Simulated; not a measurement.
A plane-wave DFT run (scalar-relativistic PAW potentials unless the input names others): input and command.

```yaml
crystal:
  lattice:
    - [4.1441162571, 0.0, 0.0]
    - [0.0, 4.1441162571, 0.0]
    - [0.0, 0.0, 6.199197725]
  atoms:
    - { symbol: In, position: [0.0, 0.0, 0.5], spin: 2.0 }
    - { symbol: Ga, position: [0.5, 0.5, 0.0] }
    - { symbol: As, position: [0.5, 0.0, 0.7697097067] }
    - { symbol: As, position: [0.0, 0.5, 0.2302902933] }
basis:
  ecutwfc: 420
kpoints:
  mp_grid: { grid: [12, 12, 8] }
hamiltonian:
  xc: pbesol
scf:
  occupations: { method: gaussian, width: 0.15 }
  max_iter: 100
output:
  forces: true
  eigenvalues: true
  stress: true
```

```bash
dft run input.yaml --threads 2 --pin off --max-ram 5120MiB --backend cpu --events-out ev --progress --plain --runs-dir out
```

Question: What is wrong with this input?

Answer: The program refuses it, because of a moment without spin polarisation (crystal.atoms[0].spin: not typed → 2.0). Without that key it is accepted.

Abridged log:
```
Error: inconsistent input (magnetization.spin_polarized): false but per-atom `spin:`, `per_species`, `initial_magnetization`, `magnetic_field`, or `spin_locking` is set
```